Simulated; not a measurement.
Crystal: Li2O.

```
O Li
1.0
     0.00000    2.32685    2.32685
     2.32685    0.00000    2.32685
     2.32685    2.32685    0.00000
O Li
1 2
Direct
  0.00000 0.00000 0.00000
  0.25000 0.25000 0.25000
  0.75000 0.75000 0.75000
```

The cell comes from a database or a generator and needn't be the stable form of this composition.

- Program: an electronic-structure code
- Task: single point
- Functional: PBE
- Potentials or basis: built-in PAW
- Cutoff: 420 eV (not typed: the program's choice for these potentials)
- k mesh: 10 × 10 × 10
- Occupations: fermi-dirac, width 0.05 eV
- Spin: no spin polarisation

On this cell: pressure -1.4 GPa; largest force zero by symmetry; band gap on the k mesh 4.95 eV, indirect (least direct gap 5.11 eV).

The same run follows on a disturbed copy (atoms moved at random, drawn with an rms of 0.05 Å):

```xyz
3
Lattice="0.0000 2.3269 2.3269 2.3269 0.0000 2.3269 2.3269 2.3269 0.0000" Properties=species:S:1:pos:R:3 pbc="T T T"
O     0.0533    0.0023   -0.0180
Li    1.1862    1.2382    1.1444
Li    3.4751    3.5015    3.4700
```

**Question.** What changes?

**Answer.** The energy moves by +6.1 meV/atom; pressure -1.1 GPa; largest force 0.304 eV/Å; band gap on the k mesh 4.88 eV, indirect (least direct gap 5.03 eV).

Forces on the atoms (eV/Å):
```
O   -0.226  0.187  0.007
Li  -0.012 -0.304 -0.019
Li   0.237  0.116  0.012
```

Stress tensor (GPa, compression positive):
```
-1.14 -0.22  0.07
-0.22 -1.00  0.04
 0.07  0.04 -1.12
```

A k mesh can miss the band edges.

Time and hardware: of two timed runs behind this (PBE single point; inputs of 3 atoms), the shorter took 1.9 s of wall time and the longer 20 s, on one thread of Intel Xeon at 2.3 GHz. Launch command: `dft run input.yaml --threads 1 --pin off --max-ram 3584MiB --backend cpu --events-out ev --progress --plain --runs-dir out`. The hosts were shared with other jobs. The program was a development build.
